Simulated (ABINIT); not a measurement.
# CuO (P1) in ABINIT: reference runs, part 2 of 2

ABINIT 10.8.3 (patched build). The steps go on from the part before.

## 3. Single point, PBE

File run.py:

```python
import json, os
import numpy as np
from ase.units import GPa
from ase.calculators.abinit import Abinit, AbinitProfile
from ase.io import read

atoms = read('CuO.cif')

profile = AbinitProfile(command='mpirun --bind-to none -np 4 abinit', pp_paths=[os.path.abspath('pseudos')])
params = dict(
    pps='pawxml', xc='PBE',
    chksymtnons=0,
    tolsym=1e-06,
    ecut=707.496,
    pawecutdg=1306.1465,
    pawxcdev=0,
    pawovlp=30,
    kptopt=1,
    ngkpt=[7, 7, 7],
    nshiftk=1,
    shiftk=[0.0, 0.0, 0.0],
    ixc=11,
    nband=45,
    occopt=3,
    tsmear=0.05,
    nstep=100,
    tolvrs=1e-09,
    prtwf=0,
    prtden=0,
)

atoms.calc = Abinit(profile=profile, directory='run', **params)
energy = atoms.get_potential_energy()
forces = atoms.get_forces()
stress = atoms.get_stress()
print(f'energy {energy:.6f} eV')
print('forces (eV/A)')
print(np.round(forces, 5))
print('stress (GPa, Voigt, tension positive)', np.round(stress / GPa, 4))
json.dump(dict(energy=energy, forces=forces.tolist(), stress=stress.tolist(), cell=atoms.cell.tolist(), frac=atoms.get_scaled_positions(wrap=False).tolist()), open('results.json', 'w'))
```

File CuO.cif:

```cif
data_CuO
_cell_length_a 4.16093700
_cell_length_b 4.16093700
_cell_length_c 3.88764300
_cell_angle_alpha 90.00000000
_cell_angle_beta 90.00000000
_cell_angle_gamma 90.00000000
_space_group_name_H-M_alt 'P1'
_space_group_name_Hall 'P 1'
_space_group_IT_number 1
loop_
_space_group_symop_operation_xyz
'x,y,z'
loop_
_atom_site_label
_atom_site_type_symbol
_atom_site_symmetry_multiplicity
_atom_site_Wyckoff_symbol
_atom_site_fract_x
_atom_site_fract_y
_atom_site_fract_z
_atom_site_occupancy
Cu1 Cu 1 a 0.9775528800 0.9881666000 0.9603305800 1
Cu2 Cu 1 a 0.0396695900 0.5261100300 0.5181672900 1
Cu3 Cu 1 a 0.4811597400 0.9934184900 0.5059234600 1
O1 O 1 a 0.0110367000 0.5028174100 0.9754800000 1
O2 O 1 a 0.4613573800 0.9887535000 0.9867417100 1
O3 O 1 a 0.0292236900 0.0007339600 0.5533569500 1
```

Potentials or basis: JTH PAW PBE v2.0.

Run with:

```
$ python run.py
```

Log:

```text
energy -17472.400829 eV
forces (eV/A)
[[-1.49194  0.38744 10.04734]
 [-0.065   -1.08437 -2.72705]
 [ 1.54641  0.14794 -1.41431]
 [-0.36627 -0.47185  2.51765]
 [ 1.16128  0.11517  1.35247]
 [-0.78448  0.90567 -9.7761 ]]
stress (GPa, Voigt, tension positive) [ -9.5999  -7.1238 -32.712    1.142    4.8258  -0.2946]
```

abinit.in:

```text
chksymtnons 0
ecut 707.496 eV
ixc 11
kptopt 1
natom 6
nband 45
ngkpt
7 7 7
nshiftk 1
nsppol 1
nstep 100
occopt 3
pawecutdg 1306.1465 eV
pawovlp 30
pawxcdev 0
prtden 0
prtwf 0
shiftk
0.0 0.0 0.0
tolsym 1e-06
tolvrs 1e-09
tsmear 0.05 eV
#Definition of the unit cell
acell
1.00000000000000 1.00000000000000 1.00000000000000 Angstrom
rprim
4.16093700000000 0.00000000000000 0.00000000000000
0.00000000000000 4.16093700000000 0.00000000000000
0.00000000000000 0.00000000000000 3.88764300000000
chkprim 0 # Allow non-primitive cells
#Definition of the atom types
ntypat 2
znucl 8 29
#Enumerate different atomic species
typat
 2 2 2 1 1 1
pseudos "./pseudos/O.GGA_PBE-JTH.xml,
./pseudos/Cu.GGA_PBE-JTH.xml"
#Definition of the atoms
xcart
7.68652894843030 7.76998496160325 7.05514595582255
0.31192323008384 4.13681966304936 3.80675773178339
3.78337412327934 7.81128073735603 3.71680744850877
0.08678191817627 3.95366906160590 7.16644239006299
3.62766754565948 7.77459977470659 7.24917744965273
0.22978679083320 0.00577115049468 4.06528140332551
chkexit 1 # abinit.exit file in the running directory terminates after the current SCF
```

abinit.abo:

```text
.Version 10.8.3 of ABINIT
 Symmetries : space group P1 (#  1); Bravais aP (primitive triclinic)
================================================================================
 Values of the parameters that define the memory need of the present run
     intxc =       0    ionmov =       0      iscf =      17    lmnmax =      18
     lnmax =       6     mgfft =      40  mpssoang =       3    mqgrid =    3001
     natom =       6  nloc_mem =       2    nspden =       1   nspinor =       1
    nsppol =       1      nsym =       1    n1xccc =       1    ntypat =       2
    occopt =       3   xclevel =       2
       mpw =        2893          nfft =       57600          nkpt =         172
Pmy_natom=         2
 PAW method is used; the additional fine FFT grid is defined by:
   mgfftf=        50    nfftf =    120000
================================================================================
================================================================================

--------------------------------------------------------------------------------
------------- Echo of variables that govern the present computation ------------
--------------------------------------------------------------------------------
 -outvars: echo values of preprocessed input variables --------
            acell      1.8897261259E+00  1.8897261259E+00  1.8897261259E+00 Bohr
              amu      1.59994000E+01  6.35460000E+01
          chkexit           1
          chkprim           0
      chksymtnons           0
[... 305 lines left out ...]

-Cartesian components of stress tensor (GPa)         [Pressure=  1.6479E+01 GPa]
- sigma(1 1)= -9.59993340E+00  sigma(3 2)=  1.14204993E+00
- sigma(2 2)= -7.12383084E+00  sigma(3 1)=  4.82577943E+00
- sigma(3 3)= -3.27119835E+01  sigma(2 1)= -2.94622361E-01

== END DATASET(S) ==============================================================
================================================================================

 -outvars: echo values of variables after computation  --------
            acell      1.8897261259E+00  1.8897261259E+00  1.8897261259E+00 Bohr
           etotal     -6.4209889089E+02
            fcart     -2.9013589669E-02  7.5344467529E-03  1.9538960666E-01
                      -1.2640519495E-03 -2.1087623476E-02 -5.3032676875E-02
                       3.0072973088E-02  2.8770130775E-03 -2.7503932641E-02
                      -7.1228529784E-03 -9.1760091784E-03  4.8960528654E-02
                       2.2583300275E-02  2.2396829712E-03  2.6301371993E-02
                      -1.5255778765E-02  1.7612489853E-02 -1.9011489779E-01
            rprim      4.1609370000E+00  0.0000000000E+00  0.0000000000E+00
                       0.0000000000E+00  4.1609370000E+00  0.0000000000E+00
                       0.0000000000E+00  0.0000000000E+00  3.8876430000E+00
           strten     -3.2629510430E-04 -2.4213408863E-04 -1.1118577211E-03
                       3.8817488274E-05  1.6402490887E-04 -1.0014010495E-05
           xangst      4.0675359477E+00  4.1116989680E+00  3.7334224569E+00
                       1.6506266480E-01  2.1891106898E+00  2.0144494377E+00
                       2.0020753650E+00  4.1335517514E+00  1.9668497977E+00
                       4.5923013386E-02  2.0921915654E+00  3.7923179935E+00
                       1.9196789926E+00  4.1141410219E+00  3.8360995015E+00
                       1.2159793299E-01  3.0539613204E-03  2.1512542731E+00
             xred      9.7755287996E-01  9.8816659996E-01  9.6033057996E-01
                       3.9669589999E-02  5.2611002998E-01  5.1816728998E-01
                       4.8115973998E-01  9.9341848996E-01  5.0592345998E-01
                       1.1036700000E-02  5.0281740998E-01  9.7547999996E-01
                       4.6135737998E-01  9.8875349996E-01  9.8674170996E-01
                       2.9223689999E-02  7.3395999997E-04  5.5335694998E-01
 Calculation completed.
```

Wall time 7.4 min (4 threads of Arm Neoverse V2, shared host); peak memory 0.92 GiB.

What came out:

```yaml
Free_energy: -17472.4009 eV
Pressure: 16.5 GPa
Largest_force: 10.165 eV/Å
Band_gap_on_the_k_mesh: none (metal or under the smearing width)
```

Forces in eV/Å, atoms in the order of the input:
```
Cu  -1.492  0.387 10.047
Cu  -0.065 -1.084 -2.727
Cu   1.546  0.148 -1.414
O   -0.366 -0.472  2.518
O    1.161  0.115  1.352
O   -0.784  0.906 -9.776
```

Caveat: so large a pressure means that the cell lies far from this level's equilibrium, or that cutoff or potentials fall short; an odd number of electrons without spin polarisation forces a metal; a magnetic or distorted state may lie lower; the run has no spin polarisation; semilocal functionals often make such compounds metallic where correlation or magnetic order opens a gap, which also shifts bond lengths; the atomic spheres overlap.
